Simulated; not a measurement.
## Vibrational response of ZrPt₃ at 6 GPa

Computed with an electronic-structure code, DFT PBEsol, scalar-relativistic, plane waves, PAW. Plane waves to 420 eV; Γ-centred k mesh 10×10×10; Fermi-Dirac smearing of 0.15 eV. No spin polarisation. Phonons by linear response, acoustic sum rule imposed.

The cell, relaxed at 6 GPa:
```yaml
crystal:
  lattice:
    - [3.96691, 0.00000, 0.00000]
    - [0.00000, 3.96691, 0.00000]
    - [0.00000, 0.00000, 3.96691]
  atoms:
    - { symbol: Zr, position: [0.00000, 0.00000, 0.00000] }
    - { symbol: Pt, position: [0.00000, 0.50000, 0.50000] }
    - { symbol: Pt, position: [0.50000, 0.00000, 0.50000] }
    - { symbol: Pt, position: [0.50000, 0.50000, 0.00000] }
```

In a metal, frequencies and elastic constants depend on the k mesh and the smearing, soft modes and shear constants most. Spin–orbit coupling is left out, which can shift energies with elements as heavy as these. Other phases may be more stable at this pressure.

Optical modes at Γ; i marks an imaginary frequency:
```tsv
frequency (meV)	degeneracy
15.4	3
18.5	3
23.5	3
```

All 9 optical modes at Γ are real: no displacement of atoms at fixed cell lowers the energy to second order. Strains and modes at other wave vectors aren't tested by this run.

Cost: 1 run of about 3.5 core-minutes, on Arm Neoverse V2 (shared hosts).